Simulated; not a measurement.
input.yaml

```yaml
crystal:
  lattice:
    - [4.5130452487, 0.0, 0.0]
    - [-2.2565226243, 3.9084118339, 0.0]
    - [0.0, 0.0, 4.40427872]
  atoms:
    - { symbol: Sr, position: [0.0, 0.0, 0.0] }
    - { symbol: Ga, position: [0.3333333333, 0.6666666667, 0.4753783715] }
    - { symbol: Ga, position: [0.6666666667, 0.3333333333, 0.5246216285] }
    - { symbol: H, position: [0.3333333333, 0.6666666667, 0.1092065618] }
    - { symbol: H, position: [0.6666666667, 0.3333333333, 0.8907934382] }
basis:
  ecutwfc: 420
kpoints:
  mp_grid: { grid: [9, 9, 8] }
hamiltonian:
  xc: pbesol
scf:
  occupations: { method: gaussian, width: 0.1 }
output:
  forces: true
  stress: true
  eigenvalues: true
```

It can be run as
```bash
dft run input.yaml --threads 1 --pin off --backend cpu --events-out ev --progress --plain --runs-dir out  # memory cap (--max-ram) not shown
```

These are results of DFT PBEsol, scalar-relativistic, plane waves, PAW, not measurements.

Part of what the program printed, abridged:

```
Pseudopotentials: kind: paw
Pseudopotential: Sr, paw, valence charge 10, recommended cutoff 420 eV (normal)
Pseudopotential: Ga, paw, valence charge 13, recommended cutoff 420 eV (normal)
Pseudopotential: H, paw, valence charge 1, recommended cutoff 420 eV (normal)
Functional definition: PBEsol
Crystal: 5 atoms, lattice volume = 77.686 Å³
Basis set: ecut = 420 eV, 1533 PW (Γ), exchange–correlation on 64×64×60 points (8 copies of the dense FFT grid, shifted against one another)
Bands: 24, of which v1, the nominal top of the filled ones, is band 19 counted from 1 (18 counted from 0)
Symmetry: 12 space group operations
Space group: P-3m1 (ITA 164), of the structure as read, at distance tolerance 4.3e-5 Å
k-points: 81 of 648
Initial density: superposition of atomic densities (neutral atoms: chi_scale 0, normalization atom), corrected by the library's trained network
Initial wavefunctions: pseudopotential atomic-orbital guess
Functional: x = pbesol(κ = 0.804, μ = 0.12345679), c = pbesol(β = 0.046)
SCF iter   1: F=—  HF=-11012.025039 eV  |F-HF|=—  |Δ(HF+E_count)|=         —  Δρ=5.21e-3  dr2=1.46e-2  ethr=1.77e-3  ⟨swp⟩=7.0  Hψ=10219  notcnv=0
SCF iter   2: F=—  HF=-11012.022034 eV  |F-HF|=—  |Δ(HF+E_count)|=   3.01e-3  Δρ=2.78e-3  dr2=5.38e-3  ethr=3.84e-5  ⟨swp⟩=2.5  Hψ=3967  notcnv=0  defer=1
SCF iter   3: F=—  HF=-11012.020607 eV  |F-HF|=—  |Δ(HF+E_count)|=   1.43e-3  Δρ=4.99e-4  dr2=3.47e-4  ethr=1.42e-5  ⟨swp⟩=2.0  Hψ=2188  notcnv=0  defer=4
SCF iter   4: F=—  HF=-11012.020545 eV  |F-HF|=—  |Δ(HF+E_count)|=   6.14e-5  Δρ=3.17e-4  dr2=1.16e-4  ethr=9.14e-7  ⟨swp⟩=2.0  Hψ=2857  notcnv=0  defer=4
SCF iter   5: F=—  HF=-11012.020533 eV  |F-HF|=—  |Δ(HF+E_count)|=   1.18e-5  Δρ=1.62e-4  dr2=2.90e-5  ethr=3.06e-7  ⟨swp⟩=2.0  Hψ=3088  notcnv=0  defer=4
SCF iter   6: F=—  HF=-11012.020514 eV  |F-HF|=—  |Δ(HF+E_count)|=   1.97e-5  Δρ=4.86e-5  dr2=2.22e-6  ethr=7.64e-8  ⟨swp⟩=2.0  Hψ=3167  notcnv=0  defer=4
SCF iter   7: F=—  HF=-11012.020514 eV  |F-HF|=—  |Δ(HF+E_count)|=   2.78e-7  Δρ=1.15e-5  dr2=1.40e-7  ethr=5.85e-9  ⟨swp⟩=2.2  Hψ=3349  notcnv=0  defer=4
SCF iter   8: F=-11012.020514 eV  HF=-11012.020514 eV  |F-HF|=2.57e-9  |Δ(HF+E_count)|=   9.99e-9  Δρ=3.20e-6  dr2=9.47e-9  ethr=2.63e-10  ⟨swp⟩=9.0  Hψ=9213  notcnv=0
SCF 1 converged in 8 iterations: F = -11012.020514 eV  dr2 = 9.47e-9
SCF converged after 8 iterations
Free energy (F): -11012.020514 eV
Harris-Foulkes:  -11012.020514 eV  (|F-HF|=2.57e-9)
Internal energy: -11012.019355 eV  (E = F + TS)
E sigma→0 (E₀):  -11012.019934 eV
Entropy (-TS):   -0.001159 eV (-0.232 meV/atom)
Fermi energy:    8.527914 eV
--- Per-component energies (eV) ---
  E_band       = -190.967287
  E_kinetic    = 504.312547
  E_local      = -4767.052470  (includes V_loc(G=0)·N_el)
  E_nonlocal   = 1053.381809
  E_hartree    = 2089.618347
  E_xc         = -327.978717
  E_vxc        = -302.829565  (∫ρ·V_xc dr)
  E_paw        = -6540.060526  (= ΣΔE_a)
  E_vpaw       = -858.008629  (= ΣTr[D̂ρ^β])
  E_aug_tail   = -0.002475  (compensation charges beyond the density's cutoff)
  E_ewald      = -3026.098172
  E_core_change = 1.860303  (= ΣΔE_core)
  E_smearing   = -0.001159  (= −TS)
--- Forces (eV/Å), atoms counted from 1 ---
  atom   1  Sr     0.00000000     0.00000000     0.00000000
  atom   2  Ga     0.00000000     0.00000000     0.29261388
  atom   3  Ga     0.00000000     0.00000000    -0.29261388
  atom   4  H      0.00000000     0.00000000    -0.80670218
  atom   5  H      0.00000000     0.00000000     0.80670218
--- Stress (GPa, compression-positive) ---
       -4.934796       0.000000       0.000000
        0.000000      -4.934796       0.000000
        0.000000       0.000000       6.249683
  P = ⅓ Tr σ = -1.2066 GPa (-12.066 kbar)
--- Band table (eV; the first three rows and the last of 81) ---
  k-point 0: bands = ["-26.9995", "-9.0527", "-9.0213", "-9.0213", "-6.3948", "-6.2267", "-6.2267", "-6.2237", "-6.2237", "-6.1745", "-6.0721", "-6.0721", "-6.0563", "-6.0563", "-1.4432", "3.8494", "5.9158", "7.6992", "7.6992", "8.6290", "11.7950", "11.7950", "12.1546", "12.7447"]
  k-point 1: bands = ["-26.9990", "-9.0722", "-9.0198", "-9.0198", "-6.3903", "-6.2277", "-6.2277", "-6.2233", "-6.2233", "-6.1713", "-6.0741", "-6.0741", "-6.0547", "-6.0547", "-1.3213", "3.5443", "5.8406", "7.8063", "7.8063", "8.9319", "11.1931", "11.1931", "11.7452", "13.0519"]
  k-point 2: bands = ["-26.9976", "-9.1185", "-9.0162", "-9.0162", "-6.3795", "-6.2298", "-6.2298", "-6.2226", "-6.2226", "-6.1634", "-6.0780", "-6.0780", "-6.0519", "-6.0519", "-0.9747", "2.7678", "5.8766", "8.1148", "8.1148", "9.1669", "10.5079", "10.5079", "11.3271", "12.0533"]
  k-point 80: bands = ["-26.9890", "-9.1353", "-9.1127", "-9.1127", "-6.3749", "-6.3205", "-6.3205", "-6.2535", "-6.1374", "-6.1374", "-6.0801", "-6.0801", "-6.0422", "-5.8864", "1.4504", "1.4504", "4.3751", "4.3751", "6.2408", "10.7455", "12.3063", "12.3063", "13.8447", "13.9779"]
```

The calculation finished and met its thresholds.

Time and hardware: the PBEsol single point behind this (5 atoms in its input) took 8.6 s on one thread (processor not recorded). The program was a development build.
